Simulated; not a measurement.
# AlCu: convergence and cost

Aim, for AlCu: sweep the k-point mesh.

Computed with an electronic-structure code (DFT PBE, scalar-relativistic, plane waves, PAW, unless a step's input says otherwise).

2 further runs of the same task are left out: 1 that didn't finish, 1 set aside as unsound or not needed.

### Step 1. The system as given

It takes space group C2/m (No. 12, monoclinic). The conventional cell has a = 12.065 Å, b = 4.105 Å, c = 6.913 Å, α = 90.00°, β = 124.95°, γ = 90.00°. Al (site symmetry 2/m) has 6 Cu at 2.42 to 2.58 Å as nearest neighbours. Al (site symmetry m) is surrounded by 6 Cu at 2.41 to 2.68 Å. Al (site symmetry m) is surrounded by 7 Cu at 2.47 to 2.73 Å and 1 Al at 2.75 Å. Cu (site symmetry 2/m) is surrounded by 6 Al at 2.47 to 2.59 Å and 4 Cu at 2.53 to 2.57 Å. Around Cu (site symmetry m) lie 6 Al at 2.41 to 2.68 Å and 4 Cu at 2.53 to 2.65 Å. Cu (site symmetry m) is surrounded by 7 Al at 2.54 to 2.73 Å and 4 Cu at 2.57 to 2.65 Å.

Structure file:

```
Al Cu
1.0
     6.03267   -2.05250    0.00000
     6.03267    2.05250    0.00000
    -3.96050    0.00000    5.66604
Al Cu
5 5
Cartesian
  4.0524 0.0000 2.8330
  -1.5082 0.0000 4.8331
  9.6130 0.0000 0.8329
  1.5316 0.0000 4.4025
  6.5732 0.0000 1.2635
  0.0000 0.0000 0.0000
  2.0115 0.0000 1.5412
  6.0934 0.0000 4.1249
  -0.4513 0.0000 2.5271
  8.5561 0.0000 3.1390
```

Source of the structure: the Crystallography Open Database. It is taken as it stands there.

### Step 2. The base run, which the others are set against

input.yaml reads:

```yaml
crystal:
  lattice:
    - [6.0326693261, -2.0525, 0.0]
    - [6.0326693261, 2.0525, 0.0]
    - [-3.9605040429, 0.0, 5.6660371475]
  atoms:
    - { symbol: Al, position: [0.5, 0.5, 0.5] }
    - { symbol: Al, position: [0.155, 0.155, 0.853] }
    - { symbol: Al, position: [0.845, 0.845, 0.147] }
    - { symbol: Al, position: [0.382, 0.382, 0.777] }
    - { symbol: Al, position: [0.618, 0.618, 0.223] }
    - { symbol: Cu, position: [0.0, 0.0, 0.0] }
    - { symbol: Cu, position: [0.256, 0.256, 0.272] }
    - { symbol: Cu, position: [0.744, 0.744, 0.728] }
    - { symbol: Cu, position: [0.109, 0.109, 0.446] }
    - { symbol: Cu, position: [0.891, 0.891, 0.554] }
basis:
  ecutwfc: 420
kpoints:
  mp_grid: { grid: [10, 10, 10] }
hamiltonian:
  xc: pbe
scf:
  occupations: { method: gaussian, width: 0.1 }
output:
  forces: true
  stress: true
  eigenvalues: true
  populations: true
```

Its results, from an earlier run: -3581.5522 eV/atom at zero smearing, pressure 0.67 GPa, largest force 0.591 eV/Å, no gap on the mesh, in 8 SCF cycles and 1.8 min.

### Step 3. K-point mesh: 1×1×1

Edit input.yaml of step 2 so:

```diff
@@ -19,3 +19,3 @@
 kpoints:
-  mp_grid: { grid: [10, 10, 10] }
+  mp_grid: { grid: [1, 1, 1] }
 hamiltonian:
@@ -28,2 +28 @@
   eigenvalues: true
-  populations: true
```

Run with:

```console
$ dft run input.yaml --threads 2 --pin off --max-ram 5120MiB --backend cpu --events-out ev --progress --plain --runs-dir out
```

Standard output (excerpt; [...] marks lines left out):

```text
Warning: RAYON_NUM_THREADS=2 ignored (pool sized by the plan → 2); use --threads N
[...]
Pseudopotentials: kind: paw
Pseudopotential: Al, paw, valence charge 3, recommended cutoff 420 eV (normal), Al.paw
Pseudopotential: Cu, paw, valence charge 19, recommended cutoff 420 eV (normal), Cu.paw
Functional definition: PBE
[...]
Crystal: 10 atoms, lattice volume = 140.314 Å³
Basis set: ecut = 420 eV, 2765 PW (Γ), exchange–correlation on 90×90×96 points (8 copies of the dense FFT grid, shifted against one another)
Bands: 66, of which v1, the nominal top of the filled ones, is band 55 counted from 1 (54 counted from 0)
Symmetry: 4 space group operations
Space group: C2/m (ITA 12), of the structure as read, at distance tolerance 5.2e-5 Å
k-points: 1
[...]
SCF iter   1: F=—  HF=-35810.447565 eV  |F-HF|=—  |Δ(HF+E_count)|=         —  Δρ=2.84e-2  dr2=8.85e-1  ethr=1.77e-3  ⟨swp⟩=7.0  Hψ=273  notcnv=0
[...]
SCF iter  11: F=-35810.273060 eV  HF=-35810.273060 eV  |F-HF|=1.11e-8  |Δ(HF+E_count)|=   2.31e-8  Δρ=3.76e-6  dr2=1.73e-8  ethr=9.09e-11  ⟨swp⟩=4.0  Hψ=202  notcnv=0
[...]
SCF converged after 11 iterations
Free energy (F): -35810.273060 eV
[...]
E sigma→0 (E₀):  -35810.262740 eV
Entropy (-TS):   -0.020639 eV (-2.064 meV/atom)
Fermi energy:    12.993145 eV
[...]
--- Forces (eV/Å), atoms counted from 1 ---
  atom   1  Al     0.00000000     0.00000000     0.00000000
  atom   2  Al     0.07004375     0.00000000    -0.61107591
  atom   3  Al    -0.07004375    -0.00000000     0.61107591
  atom   4  Al    -0.63394696    -0.00000000     0.11651702
  atom   5  Al     0.63394696     0.00000000    -0.11651702
  atom   6  Cu     0.00000000     0.00000000     0.00000000
  atom   7  Cu     0.08777202    -0.00000000     0.10095678
  atom   8  Cu    -0.08777202     0.00000000    -0.10095678
[...]
--- Stress (GPa, compression-positive) ---
        2.411597      -0.000000      11.015678
       -0.000000      10.340162       0.000000
       11.015677       0.000000      -5.062719
  P = ⅓ Tr σ = 2.5630 GPa (25.630 kbar)
--- Band table (eV) ---
[...]
```

Run time: 1.6 s. Hardware: 2 threads of Intel Xeon Platinum 8259CL at 2.50GHz (Skylake/Cascade Lake), shared host; peak memory 0.42 GiB.

Read-out: -3581.0263 eV/atom at zero smearing, pressure 2.56 GPa, largest force 0.764 eV/Å and a gap of 0.26 eV on the mesh.

### Step 4. K-point mesh set to 2×2×2

Edit input.yaml of step 3 so:

```diff
@@ -19,3 +19,3 @@
 kpoints:
-  mp_grid: { grid: [1, 1, 1] }
+  mp_grid: { grid: [2, 2, 2] }
 hamiltonian:
```

Run with:

```console
$ dft run input.yaml --threads 2 --pin off --max-ram 5120MiB --backend cpu --events-out ev --progress --plain --runs-dir out
```

Standard output (excerpt; [...] marks lines left out):

```text
Warning: RAYON_NUM_THREADS=2 ignored (pool sized by the plan → 2); use --threads N
[...]
[... 4 set-up lines as earlier in the session ...]
[...]
Crystal: 10 atoms, lattice volume = 140.314 Å³
Basis set: ecut = 420 eV, 2765 PW (Γ), exchange–correlation on 90×90×96 points (8 copies of the dense FFT grid, shifted against one another)
Bands: 66, of which v1, the nominal top of the filled ones, is band 55 counted from 1 (54 counted from 0)
[... 2 set-up lines as earlier in the session ...]
k-points: 6 of 8
[...]
SCF iter   1: F=—  HF=-35814.267710 eV  |F-HF|=—  |Δ(HF+E_count)|=         —  Δρ=7.67e-3  dr2=9.85e-2  ethr=1.77e-3  ⟨swp⟩=7.5  Hψ=1592  notcnv=0  defer=1
[...]
SCF converged after 9 iterations
Free energy (F): -35814.248001 eV
[...]
E sigma→0 (E₀):  -35814.238285 eV
Entropy (-TS):   -0.019433 eV (-1.943 meV/atom)
Fermi energy:    12.096025 eV
[...]
--- Forces (eV/Å), atoms counted from 1 ---
  atom   1  Al     0.00000000     0.00000000     0.00000000
  atom   2  Al     0.18775420     0.00000000    -0.14886836
  atom   3  Al    -0.18775420    -0.00000000     0.14886836
  atom   4  Al    -0.15373211     0.00000000    -0.85440155
  atom   5  Al     0.15373211    -0.00000000     0.85440155
  atom   6  Cu    -0.00000000     0.00000000     0.00000000
  atom   7  Cu     0.07517335     0.00000000     0.11620083
  atom   8  Cu    -0.07517335    -0.00000000    -0.11620083
[...]
--- Stress (GPa, compression-positive) ---
        3.086149      -0.000000       3.742150
       -0.000000      -5.403618      -0.000000
        3.742149      -0.000000       2.855674
  P = ⅓ Tr σ = 0.1794 GPa (1.794 kbar)
--- Band table (eV; the first three rows and the last of 6) ---
[...]
```

Wall time 2.9 s (2 threads of Intel Xeon Platinum 8259CL at 2.50GHz (Skylake/Cascade Lake), shared host); peak memory 0.52 GiB.

Read-out: -3581.4238 eV/atom at zero smearing, pressure 0.18 GPa, largest force 0.868 eV/Å and no gap on the mesh.

### Step 5. K-point mesh: 4×4×4

Edit input.yaml of step 4 so:

```diff
@@ -19,3 +19,3 @@
 kpoints:
-  mp_grid: { grid: [2, 2, 2] }
+  mp_grid: { grid: [4, 4, 4] }
 hamiltonian:
```

Run with:

```console
$ dft run input.yaml --threads 2 --pin off --max-ram 5120MiB --backend cpu --events-out ev --progress --plain --runs-dir out
```

Standard output (excerpt; [...] marks lines left out):

```text
Warning: RAYON_NUM_THREADS=2 ignored (pool sized by the plan → 2); use --threads N
[...]
[... 4 set-up lines as earlier in the session ...]
[...]
Crystal: 10 atoms, lattice volume = 140.314 Å³
Basis set: ecut = 420 eV, 2765 PW (Γ), exchange–correlation on 90×90×96 points (8 copies of the dense FFT grid, shifted against one another)
Bands: 66, of which v1, the nominal top of the filled ones, is band 55 counted from 1 (54 counted from 0)
[... 2 set-up lines as earlier in the session ...]
k-points: 24 of 64
[...]
SCF iter   1: F=—  HF=-35815.497140 eV  |F-HF|=—  |Δ(HF+E_count)|=         —  Δρ=2.64e-3  dr2=8.02e-3  ethr=1.77e-3  ⟨swp⟩=7.2  Hψ=6361  notcnv=0  defer=20
[...]
SCF converged after 8 iterations
Free energy (F): -35815.496408 eV
[...]
E sigma→0 (E₀):  -35815.490492 eV
Entropy (-TS):   -0.011833 eV (-1.183 meV/atom)
Fermi energy:    11.950622 eV
[...]
--- Forces (eV/Å), atoms counted from 1 ---
  atom   1  Al    -0.00000000     0.00000000     0.00000000
  atom   2  Al     0.10321552     0.00000000    -0.24358690
  atom   3  Al    -0.10321552    -0.00000000     0.24358690
  atom   4  Al    -0.01116566     0.00000000    -0.65884611
  atom   5  Al     0.01116566    -0.00000000     0.65884611
  atom   6  Cu     0.00000000     0.00000000     0.00000000
  atom   7  Cu     0.12819298    -0.00000000     0.29795567
  atom   8  Cu    -0.12819298     0.00000000    -0.29795567
[...]
--- Stress (GPa, compression-positive) ---
        0.387205       0.000000       0.970598
        0.000000      -1.185752       0.000000
        0.970598       0.000000       2.266202
  P = ⅓ Tr σ = 0.4892 GPa (4.892 kbar)
--- Band table (eV; the first three rows and the last of 24) ---
[...]
```

Run time: 8 s. Hardware: 2 threads of Intel Xeon Platinum 8259CL at 2.50GHz (Skylake/Cascade Lake), shared host; peak memory 0.61 GiB.

Read-out: -3581.5490 eV/atom at zero smearing, pressure 0.49 GPa, largest force 0.659 eV/Å and no gap on the mesh.

### Step 6. K-point mesh set to 6×6×6

Edit input.yaml of step 5 so:

```diff
@@ -19,3 +19,3 @@
 kpoints:
-  mp_grid: { grid: [4, 4, 4] }
+  mp_grid: { grid: [6, 6, 6] }
 hamiltonian:
```

Run with:

```console
$ dft run input.yaml --threads 2 --pin off --max-ram 5120MiB --backend cpu --events-out ev --progress --plain --runs-dir out
```

Standard output (excerpt; [...] marks lines left out):

```text
Warning: RAYON_NUM_THREADS=2 ignored (pool sized by the plan → 2); use --threads N
[...]
[... 4 set-up lines as earlier in the session ...]
[...]
Crystal: 10 atoms, lattice volume = 140.314 Å³
Basis set: ecut = 420 eV, 2765 PW (Γ), exchange–correlation on 90×90×96 points (8 copies of the dense FFT grid, shifted against one another)
Bands: 66, of which v1, the nominal top of the filled ones, is band 55 counted from 1 (54 counted from 0)
[... 2 set-up lines as earlier in the session ...]
k-points: 68 of 216
[...]
SCF iter   1: F=—  HF=-35815.510936 eV  |F-HF|=—  |Δ(HF+E_count)|=         —  Δρ=2.92e-3  dr2=9.51e-3  ethr=1.77e-3  ⟨swp⟩=6.9  Hψ=17998  notcnv=0  defer=49
[...]
SCF converged after 8 iterations
Free energy (F): -35815.510249 eV
[...]
E sigma→0 (E₀):  -35815.504155 eV
Entropy (-TS):   -0.012188 eV (-1.219 meV/atom)
Fermi energy:    11.998442 eV
[...]
--- Forces (eV/Å), atoms counted from 1 ---
  atom   1  Al    -0.00000000     0.00000000     0.00000000
  atom   2  Al     0.13683029     0.00000000    -0.24440874
  atom   3  Al    -0.13683029    -0.00000000     0.24440874
  atom   4  Al    -0.05943194     0.00000000    -0.57875950
  atom   5  Al     0.05943194    -0.00000000     0.57875950
  atom   6  Cu     0.00000000     0.00000000     0.00000000
  atom   7  Cu     0.12220794    -0.00000000     0.28102242
  atom   8  Cu    -0.12220794     0.00000000    -0.28102242
[...]
--- Stress (GPa, compression-positive) ---
        0.372905       0.000000       1.346298
        0.000000       0.151787      -0.000000
        1.346298      -0.000000       1.641514
  P = ⅓ Tr σ = 0.7221 GPa (7.221 kbar)
--- Band table (eV; the first three rows and the last of 68) ---
[...]
```

It took 22 s on 2 threads of Intel Xeon Platinum 8259CL at 2.50GHz (Skylake/Cascade Lake), shared host; peak memory 0.81 GiB.

Read-out: -3581.5504 eV/atom at zero smearing, pressure 0.72 GPa, largest force 0.582 eV/Å and no gap on the mesh.

### Step 7. K-point mesh: 8×8×8

Edit input.yaml of step 6 so:

```diff
@@ -19,3 +19,3 @@
 kpoints:
-  mp_grid: { grid: [6, 6, 6] }
+  mp_grid: { grid: [8, 8, 8] }
 hamiltonian:
```

Run with:

```console
$ dft run input.yaml --threads 2 --pin off --max-ram 5120MiB --backend cpu --events-out ev --progress --plain --runs-dir out
```

Standard output (excerpt; [...] marks lines left out):

```text
[...]
SCF converged after 8 iterations
Free energy (F): -35815.522811 eV
[...]
E sigma→0 (E₀):  -35815.517750 eV
Entropy (-TS):   -0.010122 eV (-1.012 meV/atom)
Fermi energy:    12.013368 eV
[...]
--- Forces (eV/Å), atoms counted from 1 ---
  atom   1  Al    -0.00000000     0.00000000     0.00000000
  atom   2  Al     0.12880734     0.00000000    -0.25355691
  atom   3  Al    -0.12880734    -0.00000000     0.25355691
  atom   4  Al    -0.05867270     0.00000000    -0.59730397
  atom   5  Al     0.05867270    -0.00000000     0.59730397
  atom   6  Cu     0.00000000     0.00000000     0.00000000
  atom   7  Cu     0.11406160    -0.00000000     0.27910731
  atom   8  Cu    -0.11406160     0.00000000    -0.27910731
[...]
--- Stress (GPa, compression-positive) ---
        0.258394       0.000000       0.928382
        0.000000       0.146554      -0.000000
        0.928382      -0.000000       1.626604
  P = ⅓ Tr σ = 0.6772 GPa (6.772 kbar)
--- Band table (eV; the first three rows and the last of 150) ---
[...]
```

Wall time 43 s (2 threads of Intel Xeon Platinum 8259CL at 2.50GHz (Skylake/Cascade Lake), shared host); peak memory 1.2 GiB.

Read-out: -3581.5518 eV/atom at zero smearing, pressure 0.68 GPa, largest force 0.600 eV/Å and no gap on the mesh.

### Step 8. K-point mesh: 12×12×12

Edit input.yaml of step 7 so:

```diff
@@ -19,3 +19,3 @@
 kpoints:
-  mp_grid: { grid: [8, 8, 8] }
+  mp_grid: { grid: [12, 12, 12] }
 hamiltonian:
```

Run with:

```console
$ dft run input.yaml --threads 2 --pin off --max-ram 5120MiB --backend cpu --events-out ev --progress --plain --runs-dir out
```

Standard output (excerpt; [...] marks lines left out):

```text
Warning: RAYON_NUM_THREADS=2 ignored (pool sized by the plan → 2); use --threads N
[...]
[... 4 set-up lines as earlier in the session ...]
[...]
Crystal: 10 atoms, lattice volume = 140.314 Å³
Basis set: ecut = 420 eV, 2765 PW (Γ), exchange–correlation on 90×90×96 points (8 copies of the dense FFT grid, shifted against one another)
Bands: 66, of which v1, the nominal top of the filled ones, is band 55 counted from 1 (54 counted from 0)
[... 2 set-up lines as earlier in the session ...]
k-points: 476 of 1728
[...]
SCF iter   1: F=—  HF=-35815.523494 eV  |F-HF|=—  |Δ(HF+E_count)|=         —  Δρ=2.85e-3  dr2=8.46e-3  ethr=1.77e-3  ⟨swp⟩=6.9  Hψ=126032  notcnv=0  defer=358
[...]
SCF converged after 8 iterations
Free energy (F): -35815.522978 eV
[...]
E sigma→0 (E₀):  -35815.517815 eV
Entropy (-TS):   -0.010326 eV (-1.033 meV/atom)
Fermi energy:    12.008892 eV
[...]
--- Forces (eV/Å), atoms counted from 1 ---
  atom   1  Al     0.00000000     0.00000000     0.00000000
  atom   2  Al     0.13298778     0.00000000    -0.24788242
  atom   3  Al    -0.13298778    -0.00000000     0.24788242
  atom   4  Al    -0.04840844     0.00000000    -0.59986761
  atom   5  Al     0.04840844    -0.00000000     0.59986761
  atom   6  Cu     0.00000000     0.00000000     0.00000000
  atom   7  Cu     0.11713031    -0.00000000     0.28415672
  atom   8  Cu    -0.11713031     0.00000000    -0.28415672
[...]
--- Stress (GPa, compression-positive) ---
        0.318144       0.000000       0.729399
        0.000000       0.335184       0.000000
        0.729399       0.000000       1.387794
  P = ⅓ Tr σ = 0.6804 GPa (6.804 kbar)
--- Band table (eV; the first three rows and the last of 476) ---
[...]
```

It took 2.4 min on 2 threads of Intel Xeon Platinum 8259CL at 2.50GHz (Skylake/Cascade Lake), shared host; peak memory 2.6 GiB.

Result: -3581.5518 eV/atom at zero smearing, pressure 0.68 GPa, largest force 0.602 eV/Å and no gap on the mesh.

### Step 9. K-point mesh set to 14×14×14

Edit input.yaml of step 8 so:

```diff
@@ -19,3 +19,3 @@
 kpoints:
-  mp_grid: { grid: [12, 12, 12] }
+  mp_grid: { grid: [14, 14, 14] }
 hamiltonian:
```

Run with:

```console
$ dft run input.yaml --threads 2 --pin off --max-ram 5120MiB --backend cpu --events-out ev --progress --plain --runs-dir out
```

Standard output (excerpt; [...] marks lines left out):

```text
[...]
SCF converged after 8 iterations
Free energy (F): -35815.524326 eV
[...]
E sigma→0 (E₀):  -35815.519299 eV
Entropy (-TS):   -0.010053 eV (-1.005 meV/atom)
Fermi energy:    12.021667 eV
[...]
--- Forces (eV/Å), atoms counted from 1 ---
  atom   1  Al     0.00000000     0.00000000     0.00000000
  atom   2  Al     0.13479939     0.00000000    -0.25053800
  atom   3  Al    -0.13479939    -0.00000000     0.25053800
  atom   4  Al    -0.05027795     0.00000000    -0.59228442
  atom   5  Al     0.05027795    -0.00000000     0.59228442
  atom   6  Cu     0.00000000     0.00000000     0.00000000
  atom   7  Cu     0.11651823    -0.00000000     0.28598777
  atom   8  Cu    -0.11651823     0.00000000    -0.28598777
[...]
--- Stress (GPa, compression-positive) ---
        0.332564       0.000000       0.807492
        0.000000       0.335757      -0.000000
        0.807492      -0.000000       1.363719
  P = ⅓ Tr σ = 0.6773 GPa (6.773 kbar)
--- Band table (eV; the first three rows and the last of 744) ---
[...]
```

Run time: 3.5 min. Hardware: 2 threads of Intel Xeon Platinum 8259CL at 2.50GHz (Skylake/Cascade Lake), shared host; peak memory 3.8 GiB.

Result: -3581.5519 eV/atom at zero smearing, pressure 0.68 GPa, largest force 0.594 eV/Å and no gap on the mesh.

### Step 10. Summary: the k-point mesh

Energies are per atom, extrapolated to zero smearing, and count from the run at 14×14×14. Pressure is positive in compression.

```csv
mesh,ΔE (meV/atom),pressure (GPa),largest change of a force component (eV/Å),gap on the mesh (eV),irreducible points,SCF cycles,CPU time
1×1×1,526,2.56,0.709,0.261,1,11,2.7 s
2×2×2,128,0.18,0.262,none,6,9,5 s
4×4×4,2.88,0.49,0.067,none,24,8,15 s
6×6×6,1.51,0.72,0.017,none,68,8,42 s
8×8×8,0.15,0.68,0.008,none,150,8,83 s
10×10×10,-0.28,0.67,0.004,none,282,8,3.4 min
12×12×12,0.15,0.68,0.008,none,476,8,4.5 min
14×14×14,0.00,0.68,0.000,none,744,8,6.8 min
```

Times: CPU seconds on a shared machine, a rough guide.

### Step 11. Summary of results

| quantity | value |
| --- | --- |
| k-point mesh: within 10 and 1 meV/atom of 14×14×14 from | 4×4×4; 8×8×8 |

In words: In the sweep of the k-point mesh, 8×8×8 already comes within 1 meV/atom of the reference, and so do all later runs, at about 0.2 of the reference's time. That is measured against the best run here, which may itself be short of the limit. The gaps on the coarsest meshes are artefacts of sampling: the crystal is a metal on the dense ones. The error changes sign along the series, since a k mesh isn't variational, and a metal needs dense meshes to resolve its Fermi surface. Forces stay within 0.01 eV/Å of the reference from 8×8×8 on. The listed cell is far from this method's equilibrium (0.7 GPa, forces up to 0.59 eV/Å), so its values are not those of the relaxed crystal.
